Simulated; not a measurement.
## Ag: the effect of target pressure

The system is Ag.

```xyz
1
Lattice="0.0000 2.0427 2.0427 2.0427 0.0000 2.0427 2.0427 2.0427 0.0000" Properties=species:S:1:pos:R:3 pbc="T T T"
Ag    0.0000    0.0000    0.0000
```

Alike in all runs:

```yaml
Program: an electronic-structure code
Task: relaxation of cell and atoms
Functional: PBEsol
Potentials_or_basis: all-electron LAPW, scalar-relativistic
Basis_error_allowed: 0.001 eV/atom
k_mesh: 11 × 11 × 11
Occupations: fermi-dirac, width 0.05 eV
Spin: no spin polarisation
```

Each run relaxes the cell or the atoms first.

```tsv
target pressure	relaxed volume (Å³/atom)
0 GPa	?
5 GPa	16.00
10 GPa	15.51
20 GPa	14.75
30 GPa	14.17
```

Question: What does the run with target pressure 0 GPa give?

Answer: Relaxed volume 16.61 Å³/atom.

Worked out: In Murnaghan's law V^(-B') rises as a straight line in P. The other rows fit best with B' = 5.1, V0 = 16.60 Å³/atom and B0 = 123 GPa, which gives 16.60 Å³/atom at 0 GPa, against the run's 16.61.

Caveats: the volume moved by over 15 % (some runs).

Time and hardware: 5 timed runs behind this (PBEsol cell relaxation) took 11 to 13 s of wall time each (median 13 s), on one thread of Intel Xeon Platinum 8488C (Sapphire Rapids). The hosts were shared, so the times are rough. The program was a development build.
